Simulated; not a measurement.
# NbRu3 (P-6m2): reference runs

Reference runs on NbRu3: the cell as given and a disturbed copy.

Everything below comes from runs of the program. Logs are shortened: lines on timing, memory, paths and dates and some standing lists are left out, and cuts for length are marked.

## 1. The crystal as given

It takes space group P-6m2 (No. 187, hexagonal). Conventional cell: a = 2.775 Å, b = 2.775 Å, c = 9.013 Å, α = 90.00°, β = 90.00°, γ = 120.00°. Ru (site symmetry 3m) is surrounded by 9 Ru at 2.66 to 2.78 Å and 3 Nb at 2.88 Å. Ru (site symmetry -6m2) is surrounded by 12 Ru at 2.66 to 2.78 Å. Around Nb (site symmetry -6m2) lie 6 Nb at 2.78 Å and 6 Ru at 2.88 Å.

The cell comes from a database or a generator and needn't be the stable form of this composition.

## 2. Single point, PBE

input.yaml

```yaml
crystal:
  lattice:
    - [2.7750604702, 0.0, 0.0]
    - [-1.3875302351, 2.4032728643, 0.0]
    - [0.0, 0.0, 9.013267]
  atoms:
    - { symbol: Ru, position: [0.3333333333, 0.6666666667, 0.235094] }
    - { symbol: Ru, position: [0.3333333333, 0.6666666667, 0.764906] }
    - { symbol: Ru, position: [0.0, 0.0, 0.0] }
    - { symbol: Nb, position: [0.0, 0.0, 0.5] }
hamiltonian:
  xc: pbe
  pseudopotentials: { kind: paw }
kpoints:
  mp_grid: { grid: [11, 11, 3] }
scf:
  occupations: { method: fermi_dirac, width: 0.05 }
output:
  forces: true
  stress: true
  eigenvalues: true
```

Potentials or basis: built-in PAW.

Run with:

```console
> dft run input.yaml --threads 2 --pin off --max-ram 5120MiB --backend cpu --events-out ev --progress --plain --runs-dir out
```

What it wrote:

```text
Warning: RAYON_NUM_THREADS=2 ignored (pool sized by the plan → 2); use --threads N
Engine: dft, x86_64-unknown-linux-gnu
Pseudopotentials: kind: paw
Pseudopotential: Ru, paw, valence charge 16, recommended cutoff 420 eV (normal), Ru.paw
Pseudopotential: Nb, paw, valence charge 13, recommended cutoff 420 eV (normal), Nb.paw
Functional definition: PBE
  parameter kappa = 0.804
  parameter beta = 0.06672455060314922
  exchange = pbe_x(kappa = kappa, mu = beta*pi^2/3)
  correlation = pbe_c(beta = beta)
Crystal: 4 atoms, lattice volume = 60.112 Å³
Basis set: ecut = 420 eV, 1195 PW (Γ), exchange–correlation on 40×40×128 points (8 copies of the dense FFT grid, shifted against one another)
Bands: 37, of which v1, the nominal top of the filled ones, is band 31 counted from 1 (30 counted from 0)
Symmetry: 12 space group operations
Space group: P-6m2 (ITA 187), of the structure as read, at distance tolerance 3.9e-5 Å
k-points: 32 of 363 (time reversal used)
Non-local potential: Ru, projectors of the file, l = 0: 3, l = 1: 2, l = 2: 2, l = 3: 1
Non-local potential: Nb, projectors of the file, l = 0: 3, l = 1: 2, l = 2: 2, l = 3: 1
PAW form: soft (Blöchl's): semilocal exchange-correlation on the pseudo side does not see the compensation charge
PAW one-centre angular grid: Ru, 590 points (default); XC on 64 Gauss nodes
PAW one-centre angular grid: Nb, 590 points (default); XC on 64 Gauss nodes
Initial density: superposition of atomic densities (neutral atoms: chi_scale 0, normalization atom), corrected by the library's trained network
Initial wavefunctions: pseudopotential atomic-orbital guess
Functional: x = pbe(κ = 0.804, μ = 0.2195149727645171), c = pbe(β = 0.06672455060314922)
SCF iter   1: F=—  HF=-22188.209308 eV  |F-HF|=—  |Δ(HF+E_count)|=         —  Δρ=1.29e-2  dr2=2.16e-1  ethr=1.77e-3  ⟨swp⟩=5.2  Hψ=3826  notcnv=0
preconditioner: auto → Kerker (q_TF=auto, 2.735 Å⁻¹)  [metal: Δε(μ)=0.042 eV  Ē_g=4.479 eV  σ=0.050 eV  W_gap=0.21  n_scr=24 (ndim 8)  ℏωp=25.8 eV  f_vac=0.000  D(μ)=3.32/eV (n_scr^D=38)]
SCF iter   2: F=—  HF=-22188.203746 eV  |F-HF|=—  |Δ(HF+E_count)|=   5.56e-3  Δρ=6.81e-3  dr2=6.19e-2  ethr=3.55e-4  ⟨swp⟩=1.0  Hψ=1442  notcnv=0
SCF iter   3: F=—  HF=-22188.200761 eV  |F-HF|=—  |Δ(HF+E_count)|=   2.99e-3  Δρ=8.66e-4  dr2=6.70e-4  ethr=1.01e-4  ⟨swp⟩=1.1  Hψ=1170  notcnv=0
SCF iter   4: F=—  HF=-22188.200702 eV  |F-HF|=—  |Δ(HF+E_count)|=   5.89e-5  Δρ=1.79e-4  dr2=2.80e-5  ethr=1.10e-6  ⟨swp⟩=2.5  Hψ=2005  notcnv=0
SCF iter   5: F=—  HF=-22188.200745 eV  |F-HF|=—  |Δ(HF+E_count)|=   4.32e-5  Δρ=5.96e-5  dr2=6.77e-6  ethr=4.59e-8  ⟨swp⟩=2.0  Hψ=1704  notcnv=0
SCF iter   6: F=—  HF=-22188.200744 eV  |F-HF|=—  |Δ(HF+E_count)|=   2.98e-7  Δρ=1.62e-5  dr2=1.46e-7  ethr=1.11e-8  ⟨swp⟩=1.2  Hψ=1177  notcnv=0
SCF iter   7: F=-22188.200744 eV  HF=-22188.200744 eV  |F-HF|=4.24e-9  |Δ(HF+E_count)|=   7.95e-9  Δρ=4.04e-6  dr2=8.66e-9  ethr=1.64e-10  ⟨swp⟩=5.7  Hψ=3671  notcnv=0
SCF 1 converged in 7 iterations: F = -22188.200744 eV  dr2 = 8.66e-9
SCF converged after 7 iterations
Free energy (F): -22188.200744 eV
Harris-Foulkes:  -22188.200744 eV  (|F-HF|=4.24e-9)
Internal energy: -22188.171685 eV  (E = F + TS)
E sigma→0 (E₀):  -22188.186215 eV
Entropy (-TS):   -0.029059 eV (-7.265 meV/atom)
Fermi energy:    21.162118 eV
--- Per-component energies (eV) ---
  E_band       = -289.781793
  E_kinetic    = 1935.592758
  E_local      = -5089.973453  (includes V_loc(G=0)·N_el)
  E_nonlocal   = 1148.848671
  E_hartree    = 1709.047805
  E_xc         = -746.499071
  E_vxc        = -929.666261  (∫ρ·V_xc dr)
  E_paw        = -13455.532376  (= ΣΔE_a)
  E_vpaw       = -772.678694  (= ΣTr[D̂ρ^β])
  E_aug_tail   = -0.000516  (compensation charges beyond the density's cutoff)
  E_ewald      = -7689.655502
  E_smearing   = -0.029059  (= −TS)
  E_closure    = 0.000000  (closes the sum)
  Σ components = -22188.200744   (vs F -22188.200744, Δ=0.00e0)
--- Forces (eV/Å), atoms counted from 1 ---
  atom   1  Ru    -0.00000000    -0.00000000    -0.14076368
  atom   2  Ru     0.00000000    -0.00000000     0.14076368
  atom   3  Ru    -0.00000000     0.00000000     0.00000000
  atom   4  Nb     0.00000000     0.00000000     0.00000000
  max |Σ_I F_I| component: 2.78e-17 eV/Å
--- Stress (GPa, compression-positive) ---
       -3.463917       0.000000       0.000000
       -0.000000      -3.463917       0.000000
        0.000000       0.000000      -3.229732
  P = ⅓ Tr σ = -3.3859 GPa (-33.859 kbar)
--- Band table (eV; the first three rows and the last of 32) ---
  k-point 0: bands = ["-51.9094", "-51.5681", "-51.5533", "-33.5075", "-22.1390", "-21.5737", "-21.5728", "-21.5728", "-21.3144", "-21.2275", "-21.2275", "-21.2155", "-21.2155", "-9.6197", "-8.6495", "-8.6495", "13.8008", "15.4269", "15.6295", "16.3053", "18.5471", "18.5471", "18.7755", "18.7845", "18.7845", "19.0865", "19.3129", "19.3129", "19.6571", "20.3126", "20.3126", "21.0148", "21.0148", "22.1334", "22.1334", "22.2685", "22.2685"]
  k-point 1: bands = ["-51.9094", "-51.5681", "-51.5533", "-33.5075", "-22.1373", "-21.5795", "-21.5728", "-21.5728", "-21.3102", "-21.2276", "-21.2276", "-21.2155", "-21.2155", "-9.6198", "-8.6495", "-8.6495", "14.0239", "14.9988", "15.5509", "16.3892", "18.5383", "18.5383", "18.7885", "18.7885", "18.8757", "19.2818", "19.3045", "19.3045", "20.1297", "20.3225", "20.3225", "21.2046", "21.2046", "21.6874", "21.6874", "21.7145", "22.5167"]
  k-point 2: bands = ["-51.9023", "-51.5620", "-51.5482", "-33.4845", "-22.1234", "-21.6633", "-21.5854", "-21.5237", "-21.3411", "-21.2620", "-21.2504", "-21.2386", "-21.2251", "-9.5978", "-8.7961", "-8.6818", "14.0867", "15.6612", "15.8860", "16.5630", "18.2672", "18.3090", "18.7353", "18.7443", "18.9250", "19.0027", "19.3580", "19.5189", "19.8170", "20.0401", "20.2197", "21.0173", "21.0340", "21.1265", "22.1775", "22.2895", "22.4306"]
  k-point 31: bands = ["-51.8093", "-51.4822", "-51.4821", "-33.1756", "-22.0937", "-21.9686", "-21.9664", "-21.6633", "-21.6211", "-21.5423", "-21.4941", "-21.4420", "-21.3849", "-10.0078", "-9.6788", "-9.3040", "16.2945", "16.7357", "17.0129", "17.2590", "17.5074", "17.8072", "17.9729", "18.2216", "18.8494", "19.0315", "19.4834", "19.8737", "20.2693", "20.9935", "21.7282", "22.2802", "22.7148", "22.9623", "22.9993", "24.4755", "27.6539"]
```

Wall time 1.4 s (2 threads of Intel Xeon Gold 6455B (Sapphire Rapids), shared host); peak memory 0.37 GiB.

Results:

```
Free energy            : -22188.2007 eV
Pressure               : -3.4 GPa
Largest force          : 0.141 eV/Å
Band gap on the k mesh : none (metal or under the smearing width)
```

Forces on the atoms (eV/Å):
```
Ru   0.000  0.000 -0.141
Ru   0.000  0.000  0.141
Ru   0.000  0.000  0.000
Nb   0.000  0.000  0.000
```

Stress tensor (GPa, compression positive):
```
-3.46  0.00  0.00
 0.00 -3.46  0.00
 0.00  0.00 -3.23
```

## 3. Single point, PBE (atoms moved at random, drawn with an rms of 0.05 Å)

input.yaml

```yaml
crystal:
  lattice:
    - [2.7750604702, 0.0, 0.0]
    - [-1.3875302351, 2.4032728643, 0.0]
    - [0.0, 0.0, 9.013267]
  atoms:
    - { symbol: Ru, position: [0.342881, 0.665494, 0.239181] }
    - { symbol: Ru, position: [0.344133, 0.663547, 0.766249] }
    - { symbol: Ru, position: [0.005085, 0.003772, 0.004899] }
    - { symbol: Nb, position: [0.015386, 0.001435, 0.49941] }
hamiltonian:
  xc: pbe
  pseudopotentials: { kind: paw }
kpoints:
  mp_grid: { grid: [11, 11, 3] }
scf:
  occupations: { method: fermi_dirac, width: 0.05 }
output:
  forces: true
  stress: true
  eigenvalues: true
```

Potentials or basis: built-in PAW.

Run with:

```console
> dft run input.yaml --threads 2 --pin off --max-ram 5120MiB --backend cpu --events-out ev --progress --plain --runs-dir out
```

Run time: 6.5 s. Hardware: 2 threads of Intel Xeon Gold 6455B (Sapphire Rapids), shared host; peak memory 0.57 GiB.

The run converged. Its results:

```yaml
Free_energy: -22188.1828 eV
Pressure: -3.5 GPa
Largest_force: 0.440 eV/Å
Band_gap_on_the_k_mesh: none (metal or under the smearing width)
```

Forces on the atoms (eV/Å):
```
Ru  -0.077  0.055 -0.290
Ru  -0.086  0.064  0.281
Ru   0.177 -0.111 -0.387
Nb  -0.013 -0.009  0.396
```

Stress tensor (GPa, compression positive):
```
-3.53  0.13  0.05
 0.13 -3.28 -0.05
 0.05 -0.05 -3.65
```

Levels at points of the mesh, in eV from the Fermi level:
```csv
k point,band 28,band 29,band 30,band 31,band 32,band 33
"(0.00, 0.00, 0.00)",-1.82,-1.45,-0.88,-0.77,-0.17,-0.15
```
